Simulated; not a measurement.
# Defects and dopants in CdTe

Calculated with a plane-wave PAW code (scalar-relativistic, PAW set soft_2), not measured. The host crystal, relaxed (Kohn–Sham gap 0.65 eV):

```
Cd Te
1.0
     0.00000    3.24554    3.24554
     3.24554    0.00000    3.24554
     3.24554    3.24554    0.00000
Cd Te
1 1
Direct
  0.00000 0.00000 0.00000
  0.25000 0.25000 0.25000
```

Atoms are relaxed in small periodic supercells at the host's cell. Formation energies are those of the neutral defect, with atoms from and to the elements' standard states and no corrections; they are left out where an element with a U changes, an open 4f shell is known to end too high at times, atoms moved far or the cell holds a carrier in a band. Distances are those to the atoms of the nearest element, out to 1.25 times the shortest (mean and range); atoms of other elements can lie among them. They are left out where the atom moved off its site or the cell is too small to hold the shell. Moments under 0.05 μB aren't shown.

| defect | method | host atoms | formation energy (eV) | moment on the added atom (μB) | nearest element, host → defect (Å) | notes |
| --- | --- | --- | --- | --- | --- | --- |
| Pb on a Cd site | PBEsol | 32 | ? | – | ? | a |
| Bi on a Cd site | PBEsol | 32 | – | 0.07 | 4 Te: 2.81 → 3.03 | a c |
| Cd vacancy | PBEsol | 32 | – | – | 4 Te: 2.81 → 2.55 | b c |

Notes: a, atoms kept the symmetry of the start, so a distorted state could lie lower; b, one start alone; c, the neutral cell holds a carrier in a band of the host.

Problem. Fill in the withheld row.

Solution. formation energy (eV): 0.93; nearest element, host → defect (Å): 4 Te: 2.81 → 3.06.

Caveats: small cells.

Cost: 17 of the runs behind this needed 1.6 s to 7.3 min of wall time each (median 22 s), on 8 threads of Arm Neoverse V1 or Arm Neoverse V2. Of these: PBEsol cell relaxation (3 runs, 2 atoms), 3.1 to 4.3 s each; PBEsol phonon run (2 runs), 11 to 13 s each; PBEsol single point (3 runs, 32 atoms), 22 to 29 s each; PBEsol relaxation (6 runs, 31 to 32 atoms), 60 s to 7.3 min each. This isn't a like-for-like benchmark. The machines were shared, and the program was a development build.
